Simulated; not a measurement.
# Sn3P4 (C2): reference runs

Aim: a first look at Sn3P4 with PBE, on the cell as given and on a disturbed one, and energy against volume gives the equilibrium volume and stiffness.

Program: an electronic-structure code. These are calculated values, not measurements. Logs are shortened: lines on timing, memory, paths and dates and some standing lists are left out, and cuts for length are marked.

### 1 The structure

Symmetry: C2, No. 5, monoclinic system. The conventional cell has a = 7.036 Å, b = 5.117 Å, c = 10.880 Å, α = 90.00°, β = 104.73°, γ = 90.00°. Sn (site symmetry 1) is surrounded by 4 P at 2.69 to 2.80 Å. Sn (site symmetry 2) has 4 P at 2.65 to 2.70 Å as nearest neighbours. P (site symmetry 1) has 1 P at 2.18 Å as nearest neighbours. P (site symmetry 1) is surrounded by 1 P at 2.18 Å.

The cell comes from a database or a generator and needn't be the stable form of this composition.

### 2 Single point, PBE

input.yaml reads:

```yaml
crystal:
  lattice:
    - [3.518238, -2.558255, 0.0]
    - [3.518238, 2.558255, 0.0]
    - [-2.765991, 0.0, 10.522487]
  atoms:
    - { symbol: Sn, position: [0.800827, 0.787251, 0.371947] }
    - { symbol: Sn, position: [0.212749, 0.199173, 0.628053] }
    - { symbol: Sn, position: [0.048302, 0.951698, 0.0] }
    - { symbol: P, position: [0.477547, 0.962492, 0.854437] }
    - { symbol: P, position: [0.605615, 0.598048, 0.689098] }
    - { symbol: P, position: [0.401952, 0.394385, 0.310902] }
    - { symbol: P, position: [0.037508, 0.522453, 0.145563] }
hamiltonian:
  xc: pbe
  pseudopotentials: { kind: paw }
kpoints:
  mp_grid: { grid: [7, 7, 3] }
scf:
  occupations: { method: fermi_dirac, width: 0.05 }
output:
  forces: true
  stress: true
  eigenvalues: true
```

Potentials or basis: built-in PAW.

The run is started by

```sh
$ dft run input.yaml --threads 4 --pin off --max-ram 10240MiB --backend cpu --events-out ev --progress --plain --runs-dir out
```

Output:

```text
Warning: RAYON_NUM_THREADS=4 ignored (pool sized by the plan → 4); use --threads N
Engine: dft, aarch64-unknown-linux-gnu
Pseudopotentials: kind: paw
Pseudopotential: Sn, paw, valence charge 14, recommended cutoff 420 eV (normal), Sn.paw
Pseudopotential: P, paw, valence charge 5, recommended cutoff 420 eV (normal), P.paw
Functional definition: PBE
  parameter kappa = 0.804
  parameter beta = 0.06672455060314922
  exchange = pbe_x(kappa = kappa, mu = beta*pi^2/3)
  correlation = pbe_c(beta = beta)
Crystal: 7 atoms, lattice volume = 189.416 Å³
Basis set: ecut = 420 eV, 3725 PW (Γ), exchange–correlation on 60×60×150 points (8 copies of the dense FFT grid, shifted against one another)
Bands: 38, of which v1, the nominal top of the filled ones, is band 31 counted from 1 (30 counted from 0)
Symmetry: 2 space group operations
Space group: C2 (ITA 5), of the structure as read, at distance tolerance 5.7e-5 Å
k-points: 44 of 147 (time reversal used)
Non-local potential: Sn, projectors of the file, l = 0: 2, l = 1: 2, l = 2: 2, l = 3: 2
Non-local potential: P, projectors of the file, l = 0: 2, l = 1: 2, l = 2: 2
PAW form: soft (Blöchl's): semilocal exchange-correlation on the pseudo side does not see the compensation charge
PAW one-centre angular grid: Sn, 590 points (default); XC on 64 Gauss nodes
PAW one-centre angular grid: P, 110 points (default); XC on 64 Gauss nodes
Initial density: superposition of atomic densities (neutral atoms: chi_scale 0, normalization atom), corrected by the library's trained network
Initial wavefunctions: pseudopotential atomic-orbital guess
Functional: x = pbe(κ = 0.804, μ = 0.2195149727645171), c = pbe(β = 0.06672455060314922)
SCF iter   1: F=—  HF=-21094.274536 eV  |F-HF|=—  |Δ(HF+E_count)|=         —  Δρ=2.59e-3  dr2=2.98e-2  ethr=1.77e-3  ⟨swp⟩=8.8  Hψ=8306  notcnv=0
preconditioner: auto → Kerker (q_TF=auto, 2.265 Å⁻¹)  [metal: Δε(μ)=0.011 eV  Ē_g=7.445 eV  σ=0.050 eV  W_gap=0.06  n_scr=40 (ndim 8)  ℏωp=15.3 eV  f_vac=0.000  D(μ)=2.75/eV (n_scr^D=12)]
SCF iter   2: F=—  HF=-21094.268325 eV  |F-HF|=—  |Δ(HF+E_count)|=   6.21e-3  Δρ=1.61e-3  dr2=1.69e-2  ethr=4.80e-5  ⟨swp⟩=2.0  Hψ=2782  notcnv=0  defer=35
SCF iter   3: F=—  HF=-21094.266973 eV  |F-HF|=—  |Δ(HF+E_count)|=   1.35e-3  Δρ=6.00e-4  dr2=1.27e-3  ethr=2.72e-5  ⟨swp⟩=2.8  Hψ=2856  notcnv=0  defer=35
SCF iter   4: F=—  HF=-21094.266670 eV  |F-HF|=—  |Δ(HF+E_count)|=   3.04e-4  Δρ=2.70e-4  dr2=3.16e-4  ethr=2.05e-6  ⟨swp⟩=2.3  Hψ=2941  notcnv=0  defer=35
SCF iter   5: F=—  HF=-21094.266689 eV  |F-HF|=—  |Δ(HF+E_count)|=   1.89e-5  Δρ=9.73e-5  dr2=1.04e-4  ethr=5.10e-7  ⟨swp⟩=2.3  Hψ=3020  notcnv=0  defer=35
SCF iter   6: F=—  HF=-21094.266693 eV  |F-HF|=—  |Δ(HF+E_count)|=   4.03e-6  Δρ=4.75e-5  dr2=1.04e-5  ethr=1.68e-7  ⟨swp⟩=2.0  Hψ=1848  notcnv=0  defer=35
SCF iter   7: F=—  HF=-21094.266727 eV  |F-HF|=—  |Δ(HF+E_count)|=   3.38e-5  Δρ=1.13e-5  dr2=9.75e-7  ethr=1.67e-8  ⟨swp⟩=2.0  Hψ=3018  notcnv=0  defer=36
SCF iter   8: F=—  HF=-21094.266727 eV  |F-HF|=—  |Δ(HF+E_count)|=   8.38e-8  Δρ=5.23e-6  dr2=1.11e-7  ethr=1.57e-9  ⟨swp⟩=2.9  Hψ=3101  notcnv=0  defer=36
SCF iter   9: F=-21094.266727 eV  HF=-21094.266727 eV  |F-HF|=5.82e-9  |Δ(HF+E_count)|=   1.23e-8  Δρ=1.63e-6  dr2=1.41e-8  ethr=1.61e-10  ⟨swp⟩=12.0  Hψ=7803  notcnv=0
SCF 1 converged in 9 iterations: F = -21094.266727 eV  dr2 = 1.41e-8
SCF converged after 9 iterations
Free energy (F): -21094.266727 eV
Harris-Foulkes:  -21094.266727 eV  (|F-HF|=5.82e-9)
Internal energy: -21094.245454 eV  (E = F + TS)
E sigma→0 (E₀):  -21094.256090 eV
Entropy (-TS):   -0.021272 eV (-3.039 meV/atom)
Fermi energy:    6.945517 eV
--- Per-component energies (eV) ---
  E_band       = -391.426674
  E_kinetic    = 832.805482
  E_local      = -3809.652694  (includes V_loc(G=0)·N_el)
  E_nonlocal   = 38.371392
  E_hartree    = 2081.838602
  E_xc         = -1390.437530
  E_vxc        = -526.315679  (∫ρ·V_xc dr)
  E_paw        = -14682.890227  (= ΣΔE_a)
  E_vpaw       = -1090.316926  (= ΣTr[D̂ρ^β])
  E_aug_tail   = 0.000011  (compensation charges beyond the density's cutoff)
  E_ewald      = -4164.280491
  E_smearing   = -0.021272  (= −TS)
  E_closure    = -0.000000  (closes the sum)
  Σ components = -21094.266727   (vs F -21094.266727, Δ=0.00e0)
--- Forces (eV/Å), atoms counted from 1 ---
  atom   1  Sn    -0.09268544     0.02960725    -0.03523713
  atom   2  Sn     0.09268544     0.02960725     0.03523713
  atom   3  Sn    -0.00000000    -0.13352071    -0.00000000
  atom   4  P      0.11587412     0.03650505     0.00659511
  atom   5  P      0.01079212     0.00065204    -0.02583232
  atom   6  P     -0.01079212     0.00065204     0.02583232
  atom   7  P     -0.11587412     0.03650505    -0.00659511
  max |Σ_I F_I| component: 7.98e-6 eV/Å
--- Stress (GPa, compression-positive) ---
        0.264256       0.000000      -0.017273
        0.000000       0.165505       0.000000
       -0.017272       0.000000      -0.088280
  P = ⅓ Tr σ = 0.1138 GPa (1.138 kbar)
--- Band table (eV; the first three rows and the last of 44) ---
  k-point 0: bands = ["-14.8718", "-14.8627", "-14.8483", "-14.8423", "-14.8294", "-14.5961", "-14.5797", "-14.5693", "-14.5617", "-14.5572", "-14.5507", "-14.5469", "-14.5299", "-14.5172", "-14.4996", "-6.1595", "-5.7661", "-3.4658", "-1.8265", "0.0537", "1.7150", "1.7640", "3.2298", "4.1617", "4.1978", "4.2719", "5.0239", "5.0866", "5.3755", "5.4777", "5.7800", "6.2681", "8.0435", "8.6397", "8.6724", "9.1258", "9.2540", "9.7027"]
  k-point 1: bands = ["-14.8718", "-14.8627", "-14.8483", "-14.8423", "-14.8294", "-14.5961", "-14.5797", "-14.5693", "-14.5617", "-14.5572", "-14.5507", "-14.5469", "-14.5299", "-14.5172", "-14.4996", "-6.1060", "-5.8498", "-3.2557", "-2.2017", "0.5455", "1.2636", "2.0184", "3.1497", "3.9056", "4.1920", "4.4542", "4.8143", "5.1408", "5.3541", "5.4514", "5.8456", "6.6909", "7.9998", "8.4961", "8.7122", "9.1856", "9.2692", "9.6014"]
  k-point 2: bands = ["-14.8711", "-14.8633", "-14.8481", "-14.8417", "-14.8292", "-14.5952", "-14.5807", "-14.5684", "-14.5621", "-14.5566", "-14.5509", "-14.5455", "-14.5297", "-14.5167", "-14.4999", "-6.0569", "-5.6888", "-3.3388", "-1.8651", "-0.1289", "1.1670", "1.6182", "3.1379", "3.6713", "3.9413", "4.4930", "4.6186", "5.1912", "5.3665", "5.7708", "6.2865", "6.4021", "8.0511", "8.3963", "8.7216", "9.3703", "9.6709", "9.9943"]
  k-point 43: bands = ["-14.8738", "-14.8648", "-14.8407", "-14.8378", "-14.8273", "-14.5924", "-14.5804", "-14.5747", "-14.5651", "-14.5555", "-14.5482", "-14.5371", "-14.5226", "-14.5121", "-14.5043", "-5.2236", "-5.1127", "-1.9553", "-1.7627", "-0.9209", "-0.3200", "-0.0745", "1.7877", "2.4568", "2.7214", "3.4383", "3.8420", "4.3750", "4.9154", "5.2307", "5.9266", "7.5396", "8.1738", "8.5262", "9.1020", "9.4867", "10.0914", "10.9517"]
```

Run time: 7.9 s. Hardware: 4 threads of Arm Neoverse V1, shared host; peak memory 0.59 GiB.

Results:

```
Free energy            : -21094.2667 eV
Pressure               : 0.1 GPa
Largest force          : 0.134 eV/Å
Band gap on the k mesh : none (metal or under the smearing width)
```

Forces on the atoms (eV/Å):
```
Sn  -0.093  0.030 -0.035
Sn   0.093  0.030  0.035
Sn   0.000 -0.134  0.000
P    0.116  0.037  0.007
P    0.011  0.001 -0.026
P   -0.011  0.001  0.026
P   -0.116  0.037 -0.007
```

Stress tensor (GPa, compression positive):
```
 0.26  0.00 -0.02
 0.00  0.17  0.00
-0.02  0.00 -0.09
```

### 3 Single point, PBE (atoms moved at random, drawn with an rms of 0.05 Å)

input.yaml reads:

```yaml
crystal:
  lattice:
    - [3.518238, -2.558255, 0.0]
    - [3.518238, 2.558255, 0.0]
    - [-2.765991, 0.0, 10.522487]
  atoms:
    - { symbol: Sn, position: [0.79935, 0.782744, 0.374711] }
    - { symbol: Sn, position: [0.215902, 0.197418, 0.624766] }
    - { symbol: Sn, position: [0.063837, 0.932834, 0.001541] }
    - { symbol: P, position: [0.480761, 0.956306, 0.855616] }
    - { symbol: P, position: [0.603573, 0.601975, 0.690828] }
    - { symbol: P, position: [0.393454, 0.3959, 0.306217] }
    - { symbol: P, position: [0.034646, 0.52179, 0.144627] }
hamiltonian:
  xc: pbe
  pseudopotentials: { kind: paw }
kpoints:
  mp_grid: { grid: [7, 7, 3] }
scf:
  occupations: { method: fermi_dirac, width: 0.05 }
output:
  forces: true
  stress: true
  eigenvalues: true
```

Potentials or basis: built-in PAW.

The run is started by

```sh
$ dft run input.yaml --threads 4 --pin off --max-ram 10240MiB --backend cpu --events-out ev --progress --plain --runs-dir out
```

Output:

```text
Warning: RAYON_NUM_THREADS=4 ignored (pool sized by the plan → 4); use --threads N
[... 4 set-up lines as earlier in the session ...]
[... 67 lines left out ...]
--- Band table (eV; the first three rows and the last of 74) ---
  k-point 0: bands = ["-14.8539", "-14.8507", "-14.8308", "-14.8277", "-14.8147", "-14.6227", "-14.6040", "-14.5968", "-14.5870", "-14.5821", "-14.5778", "-14.5704", "-14.5548", "-14.5398", "-14.5237", "-6.2231", "-5.8323", "-3.4303", "-1.7743", "-0.0735", "1.7134", "1.7843", "3.2715", "4.0910", "4.1771", "4.3535", "5.0256", "5.0865", "5.4669", "5.4749", "5.8657", "6.2867", "8.0150", "8.5456", "8.6082", "9.0572", "9.2602", "9.7348"]
  k-point 1: bands = ["-14.8539", "-14.8507", "-14.8308", "-14.8277", "-14.8147", "-14.6227", "-14.6040", "-14.5968", "-14.5870", "-14.5821", "-14.5778", "-14.5704", "-14.5548", "-14.5399", "-14.5237", "-6.1744", "-5.9083", "-3.2185", "-2.1786", "0.4540", "1.2215", "2.0595", "3.2041", "3.8685", "4.1533", "4.5161", "4.8540", "5.1311", "5.4116", "5.4987", "5.8763", "6.7143", "7.9658", "8.3848", "8.7032", "9.1471", "9.2451", "9.6265"]
  k-point 2: bands = ["-14.8545", "-14.8501", "-14.8304", "-14.8270", "-14.8148", "-14.6217", "-14.6052", "-14.5957", "-14.5875", "-14.5816", "-14.5778", "-14.5692", "-14.5547", "-14.5394", "-14.5241", "-6.1258", "-5.7582", "-3.3015", "-1.8059", "-0.2195", "1.1727", "1.6426", "3.1299", "3.6236", "3.9483", "4.5037", "4.6306", "5.1720", "5.4577", "5.8427", "6.2972", "6.4052", "7.9774", "8.4203", "8.6853", "9.3011", "9.6510", "9.9645"]
  k-point 73: bands = ["-14.8582", "-14.8481", "-14.8292", "-14.8242", "-14.8122", "-14.6186", "-14.6093", "-14.5926", "-14.5887", "-14.5806", "-14.5783", "-14.5637", "-14.5513", "-14.5369", "-14.5263", "-5.4896", "-5.3993", "-2.6243", "-1.8132", "-1.2540", "-0.2038", "0.7767", "2.0741", "2.8935", "3.2449", "3.6979", "4.2826", "4.6999", "5.4225", "6.1954", "6.9247", "7.7883", "8.1730", "8.5720", "9.0899", "9.4304", "10.0254", "10.5687"]
```

Wall time 13 s (4 threads of Arm Neoverse V1, shared host); peak memory 0.7 GiB.

What came out:

```
Free energy            : -21094.2360 eV
Pressure               : 0.3 GPa
Largest force          : 0.611 eV/Å
Band gap on the k mesh : none (metal or under the smearing width)
```

Forces on the atoms (eV/Å):
```
Sn  -0.061  0.105 -0.122
Sn   0.057  0.070  0.145
Sn   0.089  0.230 -0.126
P    0.365  0.102  0.207
P   -0.034 -0.256 -0.319
P    0.048 -0.339  0.506
P   -0.465  0.088 -0.290
```

Stress tensor (GPa, compression positive):
```
 0.42  0.07 -0.11
 0.07 -0.26 -0.12
-0.11 -0.12  0.73
```

Levels at points of the mesh, in eV from the Fermi level:
| k point | band 27 | band 28 | band 29 | band 30 | band 31 | band 32 | band 33 | band 34 | band 35 | band 36 |
| --- | --- | --- | --- | --- | --- | --- | --- | --- | --- | --- |
| (0.00, 0.00, 0.00) | -1.92 | -1.86 | -1.48 | -1.47 | -1.08 | -0.66 | 1.07 | 1.60 | 1.66 | 2.11 |

[end of part 1 of 2]
